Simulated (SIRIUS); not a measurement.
A run of SIRIUS 7.12.0:

The input sirius.json:

```json
{
  "control": {
    "processing_unit": "cpu",
    "verbosity": 2,
    "num_bands_to_print": 25,
    "print_forces": true,
    "print_stress": true
  },
  "parameters": {
    "electronic_structure_method": "pseudopotential",
    "xc_functionals": ["XC_GGA_X_PBE_SOL", "XC_GGA_C_PBE_SOL"],
    "gk_cutoff": 9.1,
    "pw_cutoff": 18.2,
    "ngridk": [5, 5, 3],
    "shiftk": [0, 0, 0],
    "smearing": "fermi_dirac",
    "smearing_width": 0.0018374661,
    "num_bands": 25,
    "num_mag_dims": 0,
    "num_dft_iter": 100,
    "energy_tol": 1e-08,
    "density_tol": 1e-06
  },
  "iterative_solver": {
    "type": "davidson",
    "min_tolerance": 1e-10
  },
  "mixer": {
    "type": "anderson",
    "beta": 0.7,
    "max_history": 8
  },
  "settings": {
    "tol_ne": 1e-10,
    "pseudo_grid_cutoff": 6.5
  },
  "unit_cell": {
    "lattice_vectors": [
      [5.775096956245, 0.0, 0.0],
      [-2.887548478122, 5.001380682066, 0.0],
      [0.0, 0.0, 8.766357950457]
    ],
    "atom_coordinate_units": "lattice",
    "atom_types": ["Mo", "C"],
    "atom_files": {
      "C": "C.json",
      "Mo": "Mo.json"
    },
    "atoms": {
      "Mo": [
        [0.18453117, 0.62437633, 0.20410044],
        [0.53660805, 0.09350115, 0.82638864]
      ],
      "C": [
        [0.27886078, 0.28212252, 0.46951092]
      ]
    }
  }
}
```

Potentials or basis: PseudoDojo 0.4.1 PBE standard (scalar relativistic).

Run with:

```bash
$ upf_to_json C.upf
$ upf_to_json Mo.upf
$ OMP_NUM_THREADS=1 sirius.scf --input=sirius.json --output=out.json --task=0
```

Hardware: 1 thread of Intel(R) Xeon(R) 6975P-C (Granite Rapids), on a shared host.

Problem. How long does it take, and how much memory?

Solution. Run time: 41 s on 1 thread of Intel(R) Xeon(R) 6975P-C (Granite Rapids) (shared host), peak memory 0.34 GiB. Counts: scf iterations 15, k points 38, plane waves 3271, bands 25.
